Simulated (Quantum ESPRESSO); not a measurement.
# PtRh (R-3m) in Quantum ESPRESSO: reference runs

Reference runs on PtRh: the cell as given and a disturbed copy.

Program: Quantum ESPRESSO 7.5. These are calculated values, not measurements. Logs are shortened: lines on timing, memory, paths and dates and some standing lists are left out, and cuts for length are marked.

### 1 Starting point

It takes space group R-3m (No. 166, trigonal). Conventional cell: a = 2.741 Å, b = 2.741 Å, c = 13.429 Å, α = 90.00°, β = 90.00°, γ = 120.00°. Pt (site symmetry -3m) has 6 Pt at 2.74 Å and 6 Rh at 2.74 Å as nearest neighbours. Rh (site symmetry -3m) has 6 Rh at 2.74 Å and 6 Pt at 2.74 Å as nearest neighbours.

The cell comes from a database or a generator and needn't be the stable form of this composition.

### 2 Single point, PBE

pw.in reads:

```
&CONTROL
  calculation = 'scf'
  prefix = 'pwscf'
  outdir = './tmp'
  pseudo_dir = './pseudo'
  tprnfor = .true.
  tstress = .true.
  disk_io = 'nowf'
/
&SYSTEM
  ibrav = 0
  nat = 2
  ntyp = 2
  ecutwfc = 60
  ecutrho = 440
  nbnd = 24
  occupations = 'smearing'
  smearing = 'fd'
  degauss = 0.00367493
/
&ELECTRONS
  conv_thr = 4d-10
  electron_maxstep = 120
  mixing_beta = 0.5
/
ATOMIC_SPECIES
Pt   195.0840 pt_pbe_v1.4.uspp.F.UPF
Rh   102.9055 Rh_ONCV_PBE-1.0.oncvpsp.upf
CELL_PARAMETERS angstrom
   1.3702606570    0.7911203592    4.4762400203
  -1.3702606570    0.7911203592    4.4762400203
   0.0000000000   -1.5822407183    4.4762400203
ATOMIC_POSITIONS crystal
Pt     0.0000000000    0.0000000000    0.0000000000
Rh     0.5000000000    0.5000000000    0.5000000000
K_POINTS automatic
11 11 11 0 0 0
```

Potentials or basis: SSSP 1.3 efficiency PBE.

Run with:

```bash
$ OMP_NUM_THREADS=1 mpirun -n 2 pw.x -nk 2 -in pw.in > pw.out
```

pw.out:

```text
This program is part of the open-source Quantum ESPRESSO suite
     for quantum simulation of materials; please cite
[... 6 lines left out ...]
     using ibrav=0 with symmetry is DISCOURAGED, use correct ibrav instead

     K-points division:     npool     =       2
     Subspace diagonalization in iterative solution of the eigenvalue problem:
     a serial algorithm will be used

     G-vector sticks info
     --------------------
     sticks:   dense  smooth     PW     G-vecs:    dense   smooth      PW
     Sum        1549     851    287                30663    12347    2437

     Using Slab Decomposition

     bravais-lattice index     =            0
     lattice parameter (alat)  =       8.9718  a.u.
     unit-cell volume          =     196.4749 (a.u.)^3
     number of atoms/cell      =            2
     number of atomic types    =            2
     number of electrons       =        33.00
     number of Kohn-Sham states=           24
     kinetic-energy cutoff     =      60.0000  Ry
     charge density cutoff     =     440.0000  Ry
     scf convergence threshold =      4.0E-10
     mixing beta               =       0.5000
     number of iterations used =            8  plain     mixing
     Exchange-correlation= PBE
                           (   1   4   3   4   0   0   0)

     celldm(1)=   8.971764  celldm(2)=   0.000000  celldm(3)=   0.000000
     celldm(4)=   0.000000  celldm(5)=   0.000000  celldm(6)=   0.000000

     crystal axes: (cart. coord. in units of alat)
               a(1) = (   0.288619   0.166634   0.942832 )
               a(2) = (  -0.288619   0.166634   0.942832 )
               a(3) = (   0.000000  -0.333268   0.942832 )

     reciprocal axes: (cart. coord. in units 2 pi/alat)
               b(1) = (  1.732391  1.000196  0.353545 )
               b(2) = ( -1.732391  1.000196  0.353545 )
               b(3) = (  0.000000 -2.000392  0.353545 )

     PseudoPot. # 1 for Pt read from file:
     pt_pbe_v1.4.uspp.F.UPF
     Pseudo is Ultrasoft + core correction, Zval = 16.0
     Generated by new atomic code, or converted to UPF format
     Using radial grid of  985 points,  6 beta functions with:
                l(1) =   0
                l(2) =   0
                l(3) =   1
                l(4) =   1
                l(5) =   2
                l(6) =   2
     Q(r) pseudized with  8 coefficients,  rinner =    1.300   1.300   1.300
                                                       1.300   1.300

     PseudoPot. # 2 for Rh read from file:
     Rh_ONCV_PBE-1.0.oncvpsp.upf
     Pseudo is Norm-conserving, Zval = 17.0
     Generated using ONCVPSP code by D. R. Hamann
     Using radial grid of 1442 points,  6 beta functions with:
                l(1) =   0
                l(2) =   0
                l(3) =   1
                l(4) =   1
                l(5) =   2
                l(6) =   2

     atomic species   valence    mass     pseudopotential
     Pt               16.00   195.08400     Pt( 1.00)
     Rh               17.00   102.90550     Rh( 1.00)

     12 Sym. Ops., with inversion, found

   Cartesian axes

     site n.     atom                  positions (alat units)
         1        Pt     tau(   1) = (   0.0000000   0.0000000   0.0000000  )
         2        Rh     tau(   2) = (   0.0000000   0.0000000   1.4142482  )

     number of k points=   146  Fermi-Dirac smearing, width (Ry)=  0.0037

     Number of k-points >= 100: set verbosity='high' to print them.

     Dense  grid:    30663 G-vectors     FFT dimensions: (  60,  60,  60)

     Smooth grid:    12347 G-vectors     FFT dimensions: (  45,  45,  45)

     Initial potential from superposition of free atoms

     starting charge      32.4996, renormalised to      33.0000

     negative rho (up, down):  1.866E-01 0.000E+00
     Starting wfcs are   22 randomized atomic wfcs +    2 random wfcs

     Self-consistent Calculation

     iteration #  1     ecut=    60.00 Ry     beta= 0.50
     Davidson diagonalization with overlap
     ethr =  1.00E-02,  avg # of iterations =  4.4

     negative rho (up, down):  1.719E-01 0.000E+00

     total energy              =    -425.90713007 Ry
     estimated scf accuracy    <       3.09128500 Ry

     iteration #  2     ecut=    60.00 Ry     beta= 0.50
     Davidson diagonalization with overlap
     ethr =  9.37E-03,  avg # of iterations =  2.1

     negative rho (up, down):  1.753E-01 0.000E+00

     total energy              =    -426.40129571 Ry
     estimated scf accuracy    <      14.08099772 Ry

     iteration #  3     ecut=    60.00 Ry     beta= 0.50
     Davidson diagonalization with overlap
     ethr =  9.37E-03,  avg # of iterations =  2.0

     negative rho (up, down):  1.768E-01 0.000E+00

     total energy              =    -427.55237620 Ry
     estimated scf accuracy    <       0.47518530 Ry

     iteration #  4     ecut=    60.00 Ry     beta= 0.50
     Davidson diagonalization with overlap
     ethr =  1.44E-03,  avg # of iterations =  1.6

     negative rho (up, down):  1.761E-01 0.000E+00

     total energy              =    -427.61743440 Ry
     estimated scf accuracy    <       0.09398077 Ry

     iteration #  5     ecut=    60.00 Ry     beta= 0.50
     Davidson diagonalization with overlap
     ethr =  2.85E-04,  avg # of iterations =  1.3

     negative rho (up, down):  1.761E-01 0.000E+00

     total energy              =    -427.62375743 Ry
     estimated scf accuracy    <       0.00088098 Ry

     iteration #  6     ecut=    60.00 Ry     beta= 0.50
     Davidson diagonalization with overlap
     ethr =  2.67E-06,  avg # of iterations =  5.1

     negative rho (up, down):  1.759E-01 0.000E+00

     total energy              =    -427.62334738 Ry
     estimated scf accuracy    <       0.00587851 Ry

     iteration #  7     ecut=    60.00 Ry     beta= 0.50
     Davidson diagonalization with overlap
     ethr =  2.67E-06,  avg # of iterations =  1.1

     negative rho (up, down):  1.759E-01 0.000E+00

     total energy              =    -427.62375239 Ry
     estimated scf accuracy    <       0.00003517 Ry

     iteration #  8     ecut=    60.00 Ry     beta= 0.50
     Davidson diagonalization with overlap
     ethr =  1.07E-07,  avg # of iterations =  1.3

     negative rho (up, down):  1.760E-01 0.000E+00

     total energy              =    -427.62375294 Ry
     estimated scf accuracy    <       0.00003315 Ry

     iteration #  9     ecut=    60.00 Ry     beta= 0.50
     Davidson diagonalization with overlap
     ethr =  1.00E-07,  avg # of iterations =  1.0

     negative rho (up, down):  1.760E-01 0.000E+00

     total energy              =    -427.62375316 Ry
     estimated scf accuracy    <       0.00000418 Ry

     iteration # 10     ecut=    60.00 Ry     beta= 0.50
     Davidson diagonalization with overlap
     ethr =  1.27E-08,  avg # of iterations =  1.0

     negative rho (up, down):  1.760E-01 0.000E+00

     total energy              =    -427.62375368 Ry
     estimated scf accuracy    <       0.00000187 Ry

     iteration # 11     ecut=    60.00 Ry     beta= 0.50
     Davidson diagonalization with overlap
     ethr =  5.67E-09,  avg # of iterations =  1.0

     negative rho (up, down):  1.760E-01 0.000E+00

     total energy              =    -427.62375380 Ry
     estimated scf accuracy    <          7.3E-09 Ry

     iteration # 12     ecut=    60.00 Ry     beta= 0.50
     Davidson diagonalization with overlap
     ethr =  2.21E-11,  avg # of iterations =  3.9

     negative rho (up, down):  1.760E-01 0.000E+00

     total energy              =    -427.62375380 Ry
     estimated scf accuracy    <          2.1E-09 Ry

     iteration # 13     ecut=    60.00 Ry     beta= 0.50
     Davidson diagonalization with overlap
     ethr =  6.36E-12,  avg # of iterations =  1.0

     negative rho (up, down):  1.760E-01 0.000E+00

     total energy              =    -427.62375380 Ry
     estimated scf accuracy    <          6.3E-10 Ry

     iteration # 14     ecut=    60.00 Ry     beta= 0.50
     Davidson diagonalization with overlap
     ethr =  1.90E-12,  avg # of iterations =  1.0

     negative rho (up, down):  1.760E-01 0.000E+00

     End of self-consistent calculation

     Number of k-points >= 100: set verbosity='high' to print the bands.

     the Fermi energy is    22.6737 ev

!    total energy              =    -427.62375380 Ry
     estimated scf accuracy    <          4.0E-12 Ry
     smearing contrib. (-TS)   =      -0.00253635 Ry
     internal energy E=F+TS    =    -427.62121745 Ry

     The total energy is F=E-TS. E is the sum of the following terms:
     one-electron contribution =     -67.52195492 Ry
     hartree contribution      =      59.74132858 Ry
     xc contribution           =     -78.88557611 Ry
     ewald contribution        =    -340.95501500 Ry

     convergence has been achieved in  14 iterations

     negative rho (up, down):  1.760E-01 0.000E+00

     Forces acting on atoms (cartesian axes, Ry/au):

     atom    1 type  1   force =     0.00000000    0.00000000   -0.00000000
     atom    2 type  2   force =     0.00000000    0.00000000   -0.00000000

     Total force =     0.000000     Total SCF correction =     0.000000

     Computing stress (Cartesian axis) and pressure

     negative rho (up, down):  1.760E-01 0.000E+00
          total   stress  (Ry/bohr**3)                   (kbar)     P=       45.78
   0.00031754  -0.00000000  -0.00000000           46.71       -0.00       -0.00
   0.00000000   0.00031754  -0.00000000            0.00       46.71       -0.00
   0.00000000  -0.00000000   0.00029862            0.00       -0.00       43.93

=------------------------------------------------------------------------------=
   JOB DONE.
=------------------------------------------------------------------------------=
```

Run time: 2.3 min. Hardware: 2 MPI ranks of Arm Neoverse V1, shared host; peak memory 0.3 GiB.

Results:

- Free energy: -5818.1176 eV
- Pressure: 4.6 GPa
- Band gap on the k mesh: none (metal or under the smearing width)

Stress tensor (GPa, compression positive):
```
4.67 0.00 0.00
0.00 4.67 0.00
0.00 0.00 4.39
```

Spin-orbit coupling is left out, which matters for the levels of Pt.

### 3 Single point, PBE (atoms moved at random, drawn with an rms of 0.05 Å)

Changes to pw.in since step 2:

```diff
@@ -33,4 +33,4 @@
 ATOMIC_POSITIONS crystal
-Pt     0.0000000000    0.0000000000    0.0000000000
-Rh     0.5000000000    0.5000000000    0.5000000000
+Pt    -0.0007860000    0.0250980000   -0.0252120000
+Rh     0.4980590000    0.5007730000    0.4860830000
 K_POINTS automatic
```

Potentials or basis: SSSP 1.3 efficiency PBE.

Run with:

```bash
$ OMP_NUM_THREADS=1 mpirun -n 2 pw.x -nk 2 -in pw.in > pw.out
```

Run time: 10 min. Hardware: 2 MPI ranks of Arm Neoverse V1, shared host; peak memory 0.6 GiB.

Results (log left out):

```yaml
Free_energy: -5818.0868 eV
Pressure: 5.3 GPa
Largest_force: 0.852 eV/Å
Band_gap_on_the_k_mesh: none (metal or under the smearing width)
```

Forces on the atoms (eV/Å):
```
Pt   0.112 -0.138 -0.833
Rh  -0.112  0.138  0.833
```

Stress tensor (GPa, compression positive):
```
 5.08  0.13 -0.15
 0.13  5.43  0.32
-0.15  0.32  5.44
```

Levels at points of the mesh, in eV from the Fermi level:
```
           k point  band 12  band 13  band 14  band 15  band 16  band 17  band 18  band 19  band 20  band 21
(0.00, 0.00, 0.00)    -3.35    -3.18    -3.17    -1.33    -1.30     0.08     0.27     0.29     7.12    14.70
```
